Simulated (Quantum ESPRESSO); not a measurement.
## AgI in Quantum ESPRESSO: the effect of functional

The system is AgI.

```xyz
2
Lattice="0.0000 3.2365 3.2365 3.2365 0.0000 3.2365 3.2365 3.2365 0.0000" Properties=species:S:1:pos:R:3 pbc="T T T"
I     4.8548    4.8548    4.8548
Ag    0.0000    0.0000    0.0000
```

Measurements of this composition are mostly on another form, of space group No. 229.

Alike in all runs:

```yaml
Program: Quantum ESPRESSO 7.5
Task: dielectric tensor
Cutoff: 762 eV
Density_cutoff: 6095 eV
k_mesh: 4 × 4 × 4, shifted
Occupations: fermi-dirac, width 0.05 eV
Spin: no spin polarisation
```

One run gave: pressure 0.1 GPa; dielectric constant 5.41 mean. Which functional did it use?
A. AM05
B. LDA
C. WC
D. PBE
E. PBEsol

A.

```tsv
functional	potentials or basis	pressure (GPa)	dielectric constant (mean)
LDA	GBRV 1.5 LDA	-2.2	5.73
PBE	GBRV 1.5 PBE	2.1	5.34
PBEsol	GBRV 1.5 PBEsol	-0.5	5.53
WC	GBRV 1.5 PBE	-0.4	5.55
BLYP	GBRV 1.5 PBE	4.8	5.26
AM05	GBRV 1.5 PBE	0.1	5.41
```

Caveats: the potentials were made for another functional, which shifts forces and pressure (some runs); the cell is more than 3 GPa from zero pressure, which shifts response properties (some runs).

Timing: 6 timed runs behind this (inputs of 2 atoms) took 8.9 to 10 min of wall time each (median 9.4 min), on one thread of Intel Xeon at 2.5 GHz (Skylake/Cascade Lake). The hosts were shared with other jobs, which can slow a run.
